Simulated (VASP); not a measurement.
The system is NbRu.

```xyz
2
Lattice="3.0000 0.0000 0.0000 0.0000 3.0000 0.0000 0.0000 0.0000 3.3800" Properties=species:S:1:pos:R:3 pbc="T T T"
Ru    1.5000    1.5000    1.6900
Nb    0.0000    0.0000    0.0000
```

| Item | Value |
| --- | --- |
| Program | VASP 6.6.1 |
| Task | relaxation of cell and atoms |
| Functional | r2SCAN |
| Potentials or basis | VASP PAW PBE potentials, release 64 (Ru_pv, Nb_sv) |
| Cutoff | 600 eV |
| k mesh | 9 × 9 × 8 |
| Occupations | fermi-dirac, width 0.05 eV |
| Spin | no spin polarisation |

At the start: pressure 10.3 GPa; volume 15.21 Å³/atom.

**Question.** How do energy, volume and symmetry change on relaxing?

**Answer.** Over 11 steps the energy falls by 20.7 meV/atom and the volume is 15.80 Å³/atom (+3.9 %); space group P4/mmm (No. 123, to 0.05 Å).

Step by step:
```
step  energy change (eV)  largest force (eV/Å)  pressure (GPa)  volume (Å³)
   1              0.0000                0.0000           10.29        30.42
   2              0.1866                0.0000          -20.07        34.92
   3             -0.0384                0.0000           -0.55        31.67
   4             -0.0385                0.0000           -0.24        31.63
   5             -0.0411                0.0000           -0.13        31.62
   6             -0.0413                0.0000           -0.10        31.61
   7             -0.0413                0.0000           -0.09        31.61
   8             -0.0413                0.0000           -0.16        31.61
   9             -0.0412                0.0000            0.42        31.54
  10             -0.0413                0.0000            0.03        31.59
  11             -0.0413                0.0000            0.01        31.60
```

Final structure:
```xyz
2
Lattice="3.0586 0.0000 0.0000 0.0000 3.0586 0.0000 0.0000 0.0000 3.3774" Properties=species:S:1:pos:R:3 pbc="T T T"
Ru    1.5293    1.5293    1.6887
Nb    0.0000    0.0000    0.0000
```

Caveat: the PAW data sets were made with another functional, which shifts forces and pressure a little.

Run time: the r2SCAN cell relaxation behind this (2 atoms in its input) took 9.7 min (wall time) on one MPI rank of Intel Xeon Platinum 8488C (Sapphire Rapids). Launch command: `mpirun -np 1 vasp_std > vasp.out`. The host was shared with other jobs.
